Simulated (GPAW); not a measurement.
Set up this calculation in GPAW 26.7.0, as an ASE script.

```yaml
Task: equation of state
Functional: LDA
Potentials_or_basis: the program's PAW data sets (release 1.2.1) made for this functional
Cutoff: 600 eV
Basis: pw
k_mesh: 7 × 7 × 4
Occupations: fermi-dirac, width 0.05 eV
Spin: no spin polarisation
Maxiter: 150
Eos_scales: "[0.94, 0.96, 0.98, 1.0, 1.02, 1.04, 1.06]"
```

TiTe2:

```
Te Ti
1.0
     3.77700    0.00000    0.00000
    -1.88850    3.27098    0.00000
     0.00000    0.00000    6.49800
Te Ti
2 1
Direct
  0.33333 0.66667 0.73720
  0.66667 0.33333 0.26280
  0.00000 0.00000 0.00000
```

These files were run (other wordings do the same):

run.py

```python
from ase import Atoms
from ase.eos import EquationOfState
from ase.io import Trajectory
from ase.units import GPa
from gpaw import GPAW, PW

atoms = Atoms(['Te', 'Te', 'Ti'],
              cell=[[3.777, 0.0, 0.0],
                    [-1.8885, 3.2709779501, 0.0],
                    [0.0, 0.0, 6.498]],
              scaled_positions=[[0.3333333333, 0.6666666667, 0.7372],
                                [0.6666666667, 0.3333333333, 0.2628],
                                [0.0, 0.0, 0.0]],
              pbc=True)

traj = Trajectory('eos.traj', 'w')
volumes, energies = [], []
for x in [0.94, 0.96, 0.98, 1.0, 1.02, 1.04, 1.06]:
    a = atoms.copy()
    a.set_cell(atoms.cell * x**(1 / 3), scale_atoms=True)
    calc = GPAW(mode=PW(600),
                xc='LDA',
                kpts={'size': (7, 7, 4), 'gamma': True},
                occupations={'name': 'fermi-dirac', 'width': 0.05},
                nbands=24,
                convergence={'density': 1e-05, 'energy': 1e-05},
                maxiter=150,
                txt=f'eos-{x:.2f}.txt')
    a.calc = calc
    energies.append(a.get_potential_energy(force_consistent=True))
    volumes.append(a.get_volume())
    p = -a.get_stress()[:3].mean() / GPa
    calc.write(f'eos-{x:.2f}.gpw')
    traj.write(a)
    print(f'{x:.2f} {volumes[-1]:10.4f} A^3 {energies[-1]:14.6f} eV {p:9.3f} GPa', flush=True)

v0, e0, B = EquationOfState(volumes, energies, eos='birchmurnaghan').fit()
print(f'V0 = {v0:.4f} A^3, E0 = {e0:.6f} eV, B0 = {B / GPa:.2f} GPa')
```

Potentials or basis: the program's PAW data sets (release 1.2.1) made for this functional, pw.

The run is started by

```console
$ OMP_NUM_THREADS=1 python run.py
```

It gave:

```yaml
Equilibrium_volume: "25.05 Å³/atom (rough: see the caveat)"
Bulk_modulus_at_fixed_shape_and_positions: 75 GPa (rough)
```

Caveat: the minimum lies near or beyond the end of the volumes run; the cell was scaled at fixed shape and fractional positions, which overstates the stiffness of a crystal with free parameters, most of all of layers and chains.

Run time: 2.6 min on 1 thread of Intel(R) Xeon(R) Platinum 8488C (Sapphire Rapids), with other jobs on the host, peak memory 0.35 GiB.
